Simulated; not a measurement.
# BIr: short molecular dynamics at 800 K

Level of theory: DFT PBEsol, scalar-relativistic, plane waves, PAW. Cutoff 420 eV, shifted (0.5, 0.5, 0.5 steps) 2×2×2 k-points, Fermi–Dirac smearing of 0.069 eV. The mesh is coarse. Spin–orbit coupling is left out, which matters for the heavy elements here. No spin polarisation.

18 atoms, starting at 1.02 times the perfect crystal's volume (space group P-6m2, the cell as given, not relaxed at this level); constant energy, velocities drawn at 800 K, fixed cell; 51 steps of 3 fs. The run is short and not equilibrated. The crystal has no gap, and so coarse a mesh can leave errors of tens of meV/atom and of a GPa or more. The time step is on the long side.

First frame:

```yaml
crystal:
  lattice:
    - [4.59338, 2.65199, -2.72087]
    - [0.00000, -5.30398, -2.72087]
    - [-4.59338, 2.65199, -2.72087]
  atoms:
    - { symbol: B, position: [0.94444, 0.27778, 0.27778] }
    - { symbol: B, position: [0.94444, 0.94444, 0.61111] }
    - { symbol: B, position: [0.27778, 0.27778, 0.94444] }
    - { symbol: B, position: [0.61111, 0.27778, 0.61111] }
    - { symbol: B, position: [0.27778, 0.94444, 0.27778] }
    - { symbol: B, position: [0.94444, 0.61111, 0.94444] }
    - { symbol: B, position: [0.27778, 0.61111, 0.61111] }
    - { symbol: B, position: [0.61111, 0.94444, 0.94444] }
    - { symbol: B, position: [0.61111, 0.61111, 0.27778] }
    - { symbol: Ir, position: [0.33333, 0.66667, 0.00000] }
    - { symbol: Ir, position: [0.33333, 0.33333, 0.33333] }
    - { symbol: Ir, position: [0.66667, 0.66667, 0.66667] }
    - { symbol: Ir, position: [0.00000, 0.66667, 0.33333] }
    - { symbol: Ir, position: [0.66667, 0.33333, 0.00000] }
    - { symbol: Ir, position: [0.33333, 0.00000, 0.66667] }
    - { symbol: Ir, position: [0.66667, 0.00000, 0.33333] }
    - { symbol: Ir, position: [0.00000, 0.33333, 0.66667] }
    - { symbol: Ir, position: [0.00000, 0.00000, 0.00000] }
```

* Mean temperature over the second half: 392 K
* Mean pressure over the second half (kinetic part included): -8.7 GPa
* Mean potential energy above the perfect crystal (as given, at volume ratio 1; besides heat the difference comes from the volume, 2 % larger, and the crystal's own pressure of -6.0 GPa; the free energy holds the electrons' entropy): 62 meV/atom
* Drift of the conserved energy over the run: 0.6 meV/atom
* Mean-square drift of B from first to last step (mean shift of all atoms removed): 0.01 Å²
* Mean-square drift of Ir from first to last step (mean shift of all atoms removed): 0.00 Å²

Pair distribution functions g(r), second half of the run, up to half the cell's height:

| r (Å) | B-B | B-Ir | Ir-Ir |
| --- | --- | --- | --- |
| 1.95 | 0.0 | 0.0 | 0.0 |
| 2.05 | 0.0 | 0.8 | 0.0 |
| 2.15 | 0.0 | 7.5 | 0.0 |
| 2.25 | 0.0 | 9.0 | 0.0 |
| 2.35 | 0.0 | 3.4 | 0.0 |
| 2.45 | 0.1 | 0.6 | 0.0 |
| 2.55 | 0.6 | 0.0 | 0.2 |
| 2.65 | 1.8 | 0.0 | 1.4 |
| 2.75 | 1.3 | 0.0 | 2.9 |

Along the run (potential energy from its first value; pressure with the kinetic part):

```csv
t (fs),T (K),ΔE_pot (meV/atom),P (GPa)
0.0,800,0.0,-10.8
6.0,664,16.9,-10.0
12.0,391,50.7,-8.3
18.0,245,68.8,-7.4
24.0,324,58.9,-7.9
30.0,488,38.5,-9.0
36.0,563,29.2,-9.7
42.0,454,42.5,-9.1
48.0,233,70.0,-7.8
54.0,153,80.0,-7.2
60.0,292,62.5,-7.9
66.0,447,43.4,-8.9
72.0,462,41.6,-9.1
78.0,370,53.0,-8.6
84.0,272,65.1,-8.1
90.0,259,66.8,-8.1
96.0,354,55.0,-8.7
102.0,467,41.0,-9.4
108.0,473,40.3,-9.5
114.0,372,52.9,-8.8
120.0,290,63.0,-8.2
126.0,320,59.2,-8.1
132.0,424,46.4,-8.5
138.0,494,37.8,-8.9
144.0,496,37.6,-9.1
150.0,480,39.7,-9.1
```

Cost: 1 run of about 12 core-minutes (earlier runs that led there not counted), on Arm Neoverse N1 (shared hosts).